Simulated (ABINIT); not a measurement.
LaTe:

```
La Te
1.0
     0.00000    3.21800    3.21800
     3.21800    0.00000    3.21800
     3.21800    3.21800    0.00000
La Te
1 1
Direct
  0.00000 0.00000 0.00000
  0.50000 0.50000 0.50000
```

Base run:

* Program: ABINIT 10.8.3 (patched build)
* Functional: revPBE
* Potentials or basis: JTH PAW PBE v2.0
* Cutoff: 544 eV
* k mesh: 7 × 7 × 7
* Occupations: fermi-dirac, width 0.05 eV
* Spin: no spin polarisation

Its results: band gap on the k mesh none (metal or under the smearing width); pressure 2.5 GPa.

Problem. After a change of settings the same cell gave: band gap on the k mesh none (metal or under the smearing width); pressure -0.9 GPa. Which change was it?
A. functional from revPBE to PBE; k mesh from 7 × 7 × 7 to 9 × 9 × 9
B. functional from revPBE to PW91
C. functional from revPBE to PBE; k mesh from 7 × 7 × 7 to 4 × 4 × 4
D. functional from revPBE to AM05

Solution. D.

AM05 binds more tightly than revPBE, so the same cell stands under less pressure.

Caveats: the PAW data sets were made with another functional, which shifts forces and pressure a little; spin-orbit coupling is left out, which moves the levels of the heavy elements.

Timing: 8 timed runs behind this (inputs of 2 atoms) needed 11 s to 2.3 min of wall time each (median 96 s), on one thread of Arm Neoverse V1. Of these: PBE single point (2 runs), 11 to 39 s each; revPBE band structure, 2.3 min. The times give a sense of scale, and aren't a controlled comparison. The hosts were shared with other jobs, which can slow a run.
